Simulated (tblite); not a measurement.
## F: one setting at a time in tblite

Simulated with tblite 0.8.0. This is a test of settings. The cell began as a database structure and was relaxed with r2SCAN+rVV10 in plane waves (unnamed code). All runs are without spin polarisation.

The symmetry is C2/c (No. 15, monoclinic); a = 4.922 Å, b = 3.261 Å, c = 6.483 Å, β = 90.2° in the conventional setting, 13.01 Å³ an atom. F has 1 F at 1.40 Å.

The base run uses GFN1-xTB on a cluster of 96 atoms.

```python
import json
from ase import Atoms
from ase.build import make_supercell
from ase.units import Bohr, GPa, Hartree
from tblite.interface import Calculator

atoms = Atoms(['F', 'F', 'F', 'F'],
              cell=[[2.45909227, -1.63047342, 0.10274369], [2.45909227, 1.63047342, 0.10274369], [-0.29489548, 0.0, 6.4767438]],
              scaled_positions=[[0.596274139, 0.903552734, 0.59659446], [0.096447266, 0.403725861, 0.90340554], [0.403725861, 0.096447266, 0.40340554], [0.903552734, 0.596274139, 0.09659446]],
              pbc=True)
cluster = make_supercell(atoms, [[2, 2, 0], [-3, 3, 0], [0, 0, 2]])
calc = Calculator('GFN1-xTB', cluster.numbers, cluster.positions / Bohr, lattice=cluster.cell[:] / Bohr, periodic=cluster.pbc)
calc.set('temperature', 0.02 / Hartree)
calc.set('max-iter', 150)
res = calc.singlepoint()
levels = res.get('orbital-energies') * Hartree
nv = round(res.get('orbital-occupations').sum() / 2)
cells = len(cluster) // len(atoms)
out = {'energy_per_cell': res.get('energy') * Hartree / cells, 'homo': levels[nv - 1], 'lumo': levels[nv],
       'stress': (-res.get('virial') * Hartree / cluster.get_volume() / GPa).tolist(), 'charges': res.get('charges')[:len(atoms)].tolist(), 'electrons': 2 * nv / cells}
json.dump(out, open('results.json', 'w'))
for key, value in out.items():
    print(key, value)
```

Command: `python run.py`. It took 1.2 s on 1 thread of Arm Neoverse V2, on a shared host, peak memory 0.11 GiB.

It converged with a gap of 4.88 eV and a pressure of -1.56 GPa (positive in compression). xTB was fitted to molecules, so gaps, charges and pressures of solids can be far off.

Each further run moved one setting: mixer-damping (damping of the charge mixer); accuracy (scale of the thresholds); charge (charge of the whole cluster); cluster (size of the cluster in conventional cells). Changes are from the base run, which isn't itself converged in every setting; energies of another Hamiltonian, functional, basis or charge aren't compared, and those at a high electronic temperature are mostly its entropy term.

```
                          setting  how it ended  gap change (eV)  energy change (meV/atom)  pressure change (GPa)  time (s)
              mixer-damping = 0.7     converged             0.00                       0.0                   0.00       1.2
                  accuracy = 10.0     converged             0.00                       0.0                   0.00       1.1
                  accuracy = 0.01     converged             0.00                       0.0                   0.00       1.2
   charge = 2.0 (poor on purpose)     converged                –                         –                      –       1.3
cluster = 1x1x1 (poor on purpose)     converged             0.00                      43.3                   1.74       0.5
```

mixer-damping = 0.7 changes nothing that matters here. accuracy = 10.0 changes nothing that matters here. accuracy = 0.01 changes nothing that matters here.
